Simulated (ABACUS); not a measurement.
# CaF2 (Fluorite) (Fm-3m) in ABACUS: further runs

One crystal, CaF2 (Fluorite), is run at these levels: LDA; tasks: single point, relaxation of cell and atoms.

Program: ABACUS 3.10.1. These are calculated values, not measurements. Logs are shortened: lines on timing, memory, paths and dates and some standing lists are left out, and cuts for length are marked.

## 1. Starting point

The structure is cubic, space group Fm-3m (No. 225). The conventional cell has a = 5.462 Å, b = 5.462 Å, c = 5.462 Å, α = 90.00°, β = 90.00°, γ = 90.00°. Ca (site symmetry m-3m) has 8 F at 2.37 Å as nearest neighbours. Around F (site symmetry -43m) lie 4 Ca at 2.37 Å.

## 2. Single point, LDA

Contents of INPUT:

```
INPUT_PARAMETERS
suffix              CaF2
calculation         scf
basis_type          pw
pseudo_dir          ./
latname             fcc
symmetry            1
dft_functional      pz
ecutwfc             84
pseudo_rcut         10
nspin               1
nbands              22
ks_solver           dav
smearing_method     fd
smearing_sigma      0.00367493
scf_thr             1e-08
scf_nmax            100
mixing_type         broyden
mixing_beta         0.7
cal_force           1
cal_stress          1
out_chg             1
out_pot             2
out_elf             1
```

Contents of STRU:

```
ATOMIC_SPECIES
Ca 40.0780 Ca.upf
F 18.9984 F.upf

LATTICE_CONSTANT
10.3216840927

ATOMIC_POSITIONS
Direct

Ca
0.0
1
0.0000000000 0.0000000000 0.0000000000 1 1 1

F
0.0
2
0.2500000000 0.2500000000 0.2500000000 1 1 1
0.7500000000 0.7500000000 0.7500000000 1 1 1
```

Contents of KPT:

```
K_POINTS
0
Gamma
6 6 6 0 0 0
```

Potentials or basis: PseudoDojo NC SR 0.4.1 LDA stringent, plane waves.

Started as:

```bash
$ OMP_NUM_THREADS=1 mpirun -np 4 abacus > log
```

running log:

```text
ABACUS v3.10.1

               Atomic-orbital Based Ab-initio Computation at UStc

 ------------------------------------------------------------------------------------

 READING GENERAL INFORMATION
                           global_out_dir = OUT.CaF2/
                           global_in_card = INPUT
                               pseudo_dir = ./
                              orbital_dir =
                                    DSIZE = 4
                                    GSIZE = 1

 READING UNITCELL INFORMATION
                                    ntype = 2
                  lattice constant (Bohr) = 10.3217
              lattice constant (Angstrom) = 5.462

 READING ATOM TYPE 1
                               atom label = Ca
                      L=0, number of zeta = 1
                      L=1, number of zeta = 1
                      L=2, number of zeta = 1
             number of atom for this type = 1

 READING ATOM TYPE 2
                               atom label = F
                      L=0, number of zeta = 1
                      L=1, number of zeta = 1
                      L=2, number of zeta = 1
             number of atom for this type = 2

                        TOTAL ATOM NUMBER = 3
DIRECT COORDINATES
    atom                   x                   y                   z     mag                  vx                  vy                  vz
taud_Ca1            0.0000000000        0.0000000000        0.0000000000  0.0000        0.0000000000        0.0000000000        0.0000000000
taud_F1            0.2500000000        0.2500000000        0.2500000000  0.0000        0.0000000000        0.0000000000        0.0000000000
taud_F2            0.7500000000        0.7500000000        0.7500000000  0.0000        0.0000000000        0.0000000000        0.0000000000

                          Volume (Bohr^3) = 274.911
                             Volume (A^3) = 40.7375

 Lattice vectors: (Cartesian coordinate: in unit of a_0)
                 -0.5                  +0                +0.5
                   +0                +0.5                +0.5
                 -0.5                +0.5                  +0
 Reciprocal vectors: (Cartesian coordinate: in unit of 2 pi/a_0)
                   -1                  -1                  +1
                   +1                  +1                  +1
                   -1                  +1                  -1
 The esolver type has been set to : ksdft_pw

                PAO radial cut off (Bohr) = 10

 Read in pseudopotential file is Ca.upf
                     pseudopotential type = NC
          exchange-correlation functional = SLAPWNOGXNOGC
                 nonlocal core correction = 1
                        valence electrons = 10
                                     lmax = 2
                           number of zeta = 3
                     number of projectors = 6
                           L of projector = 0
                           L of projector = 0
                           L of projector = 1
                           L of projector = 1
                           L of projector = 2
[... 164 lines left out ...]
 projector 3 L=1
 projector 4 L=1
 projector 5 L=2
 projector 6 L=2
 F non-local projectors:
 projector 1 L=0
 projector 2 L=0
 projector 3 L=1
 projector 4 L=1
 projector 5 L=2
      TOTAL NUMBER OF NONLOCAL PROJECTORS = 44

 Init Non-Local PseudoPotential table :
 Init Non-Local-Pseudopotential done.

                                     npwx = 901

 Make real space PAO into reciprocal space.
       max mesh points in Pseudopotential = 1001
     dq(describe PAO in reciprocal space) = 0.01
                                    max q = 1104

 number of pseudo atomic orbitals for Ca is 3
WARNING: norm of atomic wavefunction # 3 of atomic type Ca is 0.998927, renormalized

 number of pseudo atomic orbitals for F is 2

 -------------------------------------------
 SELF-CONSISTENT
 -------------------------------------------
                                 init_chg = atomic

 PW ALGORITHM --------------- ION=   1  ELEC=   1--------------------------------

 Density error is 0.282781700974
                          Error Threshold = 0.01
----------------------------------------------------------
     Energy           Rydberg                 eV
----------------------------------------------------------
 E_KohnSham     -176.0793104192      -2395.6819216113
 E_Harris       -171.8270068219      -2337.8263630633
 E_Fermi        0.2648565503         3.6035582363
----------------------------------------------------------
[... 63 lines left out ...]
 Density error is 9.52766890919e-09
                          Error Threshold = 4.4616025615e-09
----------------------------------------------------------
     Energy           Rydberg                 eV
----------------------------------------------------------
 E_KohnSham     -176.1856572616      -2397.1288446329
 E_KS(sigma->0) -176.1856572616      -2397.1288446329
 E_Harris       -176.1852816101      -2397.1237336317
 E_band         -14.0168284922       -190.7087353829
 E_one_elec     -64.2658581671       -874.3818579321
 E_Hartree      44.4185747431        604.3457135455
 E_xc           -36.2863964793       -493.7017520050
 E_Ewald        -120.0519773584      -1633.3909482413
 E_entropy(-TS) 0.0000000000         0.0000000000
 E_descf        0.0000000000         0.0000000000
 E_exx          0.0000000000         0.0000000000
 E_Fermi        0.5450353610         7.4155865209
----------------------------------------------------------

 charge density convergence is achieved
 final etot is -2397.1288446 eV
 EFERMI = 7.4155865209 eV
The vacuum level is 9.8684393793 eV

 STATE ENERGY(eV) AND OCCUPATIONS    NSPIN == 1
 1/16 kpoint (Cartesian) = 0.0000 0.0000 0.0000 (883 pws)
       1       -32.5300     0.00925926
       2       -16.5076     0.00925926
       3       -15.6899     0.00925926
       4       -13.7116     0.00925926
       5       -13.7116     0.00925926
       6       -13.7116     0.00925926
[... 134 lines left out ...]
      21        20.9887        0.00000
      22        22.7160        0.00000

[... levels at 10 further k points ...]

------------------------------------------------------------------------------------------
 TOTAL-FORCE (eV/Angstrom)
------------------------------------------------------------------------------------------
                       Ca1         0.0000000000         0.0000000000         0.0000000000
                        F1         0.0000000000         0.0000000000         0.0000000000
                        F2         0.0000000000         0.0000000000         0.0000000000
------------------------------------------------------------------------------------------

----------------------------------------------------------------
 TOTAL-STRESS (KBAR)
----------------------------------------------------------------
       -66.7503686331         0.0000000000         0.0000000000
         0.0000000000       -66.7503686331         0.0000000000
         0.0000000000         0.0000000000       -66.7503686331
----------------------------------------------------------------
 TOTAL-PRESSURE: -66.750369 KBAR

 --------------------------------------------
 !FINAL_ETOT_IS -2397.1288446329431281 eV
 --------------------------------------------
```

stdout:

```text
ABACUS v3.10.1

               Atomic-orbital Based Ab-initio Computation at UStc

 dft_functional readin is: pz
 dft_functional in pseudopot file is: SLAPWNOGXNOGC
 Please make sure this is what you need
[... 37 lines left out ...]
 DA7     -2.39712884e+03  -1.37592701e-06   9.5277e-09   0.86
----------------------------------------------------------------
 TOTAL-STRESS (KBAR)
----------------------------------------------------------------
       -66.7503686331         0.0000000000         0.0000000000
         0.0000000000       -66.7503686331         0.0000000000
         0.0000000000         0.0000000000       -66.7503686331
----------------------------------------------------------------
 TOTAL-PRESSURE: -66.750369 KBAR
```

Run time: 6.4 s. Hardware: 4 MPI ranks of AMD EPYC 9R14 (Zen 4), shared host; peak memory 0.24 GiB.

Results:

```
Free energy            : -2397.1288 eV
Pressure               : -6.7 GPa
Band gap on the k mesh : 6.94 eV, indirect (least direct gap 7.20 eV)
```

## 3. Relaxation of cell and atoms, LDA

Contents of run_abacus.py:

```python
"""Relaxation by an ASE optimiser with ABACUS as a small file-based calculator."""
import re
import subprocess
import numpy as np
from ase.calculators.calculator import Calculator, all_changes
from ase.filters import FrechetCellFilter
from ase.io import read
from ase.optimize import BFGSLineSearch
from ase.stress import full_3x3_to_voigt_6_stress
from ase.units import Bohr, GPa

atoms = read("CaF2.cif")
atoms = atoms[(-atoms.numbers).argsort(kind="stable")]  # ABACUS lists atoms element by element
pseudo = {'Ca': 'Ca.upf', 'F': 'F.upf'}
orbital = {}
magmoms = None
kmesh = [6, 6, 6]
params = {
    'suffix': 'CaF2',
    'calculation': 'scf',
    'basis_type': 'pw',
    'pseudo_dir': './',
    'symmetry': 1,
    'dft_functional': 'pz',
    'ecutwfc': 84,
    'pseudo_rcut': 10,
    'nspin': 1,
    'nbands': 16,
    'ks_solver': 'dav',
    'smearing_method': 'fd',
    'smearing_sigma': 0.00367493,
    'scf_thr': 1e-08,
    'scf_nmax': 100,
    'mixing_type': 'broyden',
    'mixing_beta': 0.7,
    'cal_force': 1,
    'cal_stress': 1,
    'kpar': 4,
}

def write_input(atoms):
    symbols = atoms.get_chemical_symbols()
    elements = list(dict.fromkeys(symbols))
    lines = ["ATOMIC_SPECIES"] + [f"{e} {atoms.get_masses()[symbols.index(e)]:.4f} {pseudo[e]}" for e in elements]
    if orbital:
        lines += ["", "NUMERICAL_ORBITAL"] + [orbital[e] for e in elements]
    lines += ["", "LATTICE_CONSTANT", f"{1 / Bohr:.10f}", "", "LATTICE_VECTORS"]
    lines += [" ".join(f"{x:.10f}" for x in v) for v in atoms.cell]
    lines += ["", "ATOMIC_POSITIONS", "Direct"]
    for e in elements:
        lines += ["", e, "0.0", str(symbols.count(e))]
        for i, p in enumerate(atoms.get_scaled_positions(wrap=False)):
            if symbols[i] == e:
                mag = "" if magmoms is None else " mag " + " ".join(str(x) for x in (magmoms[i] if isinstance(magmoms[i], list) else [magmoms[i]]))
                lines.append(" ".join(f"{x:.10f}" for x in p) + " 1 1 1" + mag)
    open("STRU", "w").write("\n".join(lines) + "\n")
    open("KPT", "w").write("K_POINTS\n0\nGamma\n%d %d %d 0 0 0\n" % tuple(kmesh))
    open("INPUT", "w").write("INPUT_PARAMETERS\n" + "".join(f"{k:<20s}{v}\n" for k, v in params.items()))

class Abacus(Calculator):
    implemented_properties = ["energy", "free_energy", "forces", "stress"]

    def calculate(self, atoms=None, properties=("energy",), system_changes=all_changes):
        super().calculate(atoms, properties, system_changes)
        write_input(self.atoms)
        subprocess.run(['mpirun', '-np', '4', 'abacus'], check=True)
        log = open("OUT.CaF2/running_scf.log").read()
        if "charge density convergence is achieved" not in log:
            raise RuntimeError("SCF not converged")
        rows = lambda title, n: np.array([l.split()[-3:] for l in log.split(title)[-1].split("\n")[2:2 + n]], float)
        energy = float(re.findall(r"FINAL_ETOT_IS (\S+)", log)[-1])
        stress = -rows("TOTAL-STRESS", 3) / 10 * GPa  # ABACUS prints kbar, compression positive
        self.results = dict(energy=energy, free_energy=energy, forces=rows("TOTAL-FORCE", len(self.atoms)), stress=full_3x3_to_voigt_6_stress(stress))

atoms.calc = Abacus()
opt = BFGSLineSearch(FrechetCellFilter(atoms), logfile="opt.log", trajectory="relax.traj")
print("optimiser converged:", opt.run(fmax=0.03, steps=60))
```

Contents of CaF2.cif:

```cif
data_CaF2
_cell_length_a 3.86221724
_cell_length_b 3.86221724
_cell_length_c 3.86221724
_cell_angle_alpha 60.00000000
_cell_angle_beta 60.00000000
_cell_angle_gamma 60.00000000
_space_group_name_H-M_alt 'P1'
_space_group_name_Hall 'P 1'
_space_group_IT_number 1
loop_
_space_group_symop_operation_xyz
'x,y,z'
loop_
_atom_site_label
_atom_site_type_symbol
_atom_site_symmetry_multiplicity
_atom_site_Wyckoff_symbol
_atom_site_fract_x
_atom_site_fract_y
_atom_site_fract_z
_atom_site_occupancy
Ca1 Ca 1 a 0.0000000000 0.0000000000 0.0000000000 1
F1 F 1 a 0.7500000000 0.7500000000 0.7500000000 1
F2 F 1 a 0.2500000000 0.2500000000 0.2500000000 1
```

Potentials or basis: PseudoDojo NC SR 0.4.1 LDA stringent, plane waves.

Started as:

```bash
$ OMP_NUM_THREADS=1 python run_abacus.py > log
```

Run time: 13 s. Hardware: 4 MPI ranks of AMD EPYC 9R14 (Zen 4), shared host; peak memory 0.36 GiB.

It converged, with:

| Property | Result |
| --- | --- |
| Free energy | -2397.1967 eV |
| Relaxed volume | 12.53 Å³/atom |
| Relaxed cell | a = 3.760 Å, b = 3.760 Å, c = 3.760 Å, α = 60.00°, β = 60.00°, γ = 60.00° |
| Space group after relaxing (to 0.05 Å) | Fm-3m (No. 225) |
| Energy gained by relaxing | 22.6 meV/atom |
| Ionic steps | 3 |
| Pressure after relaxing | 0.2 GPa |
| Band gap on the k mesh | 7.43 eV, indirect (least direct gap 7.70 eV) |

The path:
```
step  energy change (eV)  largest force (eV/Å)  pressure (GPa)  volume (Å³)
   1              0.0000                0.0000           -6.67        40.74
   2             -0.0626                0.0000           -2.12        38.50
   3             -0.0679                0.0000            0.24        37.58
```

Final structure:
```cif
data_structure
_symmetry_space_group_name_H-M 'P 1'
_symmetry_Int_Tables_number 1
_cell_length_a 3.7597
_cell_length_b 3.7596
_cell_length_c 3.7596
_cell_angle_alpha 60.000
_cell_angle_beta 60.000
_cell_angle_gamma 60.000
_cell_volume 37.58
loop_
_atom_site_label
_atom_site_type_symbol
_atom_site_fract_x
_atom_site_fract_y
_atom_site_fract_z
_atom_site_occupancy
Ca1 Ca 0.00000 0.00000 0.00000 1
F1 F 0.75000 0.75000 0.75000 1
F2 F 0.25000 0.25000 0.25000 1
```

Levels at points of the mesh, in eV from the valence-band top:
```
           k point  band 9  band 10  band 11  band 12  band 13  band 14  band 15
(0.00, 0.00, 0.00)   -2.42    -0.27    -0.27    -0.27     7.43     9.36     9.36
(0.50, 0.50, 0.50)   -1.42    -1.37    -0.90    -0.90     9.63     9.63    10.22
(0.50, 0.50, 0.00)   -1.78    -0.42    -0.42     0.00     8.10     9.93    10.47
```
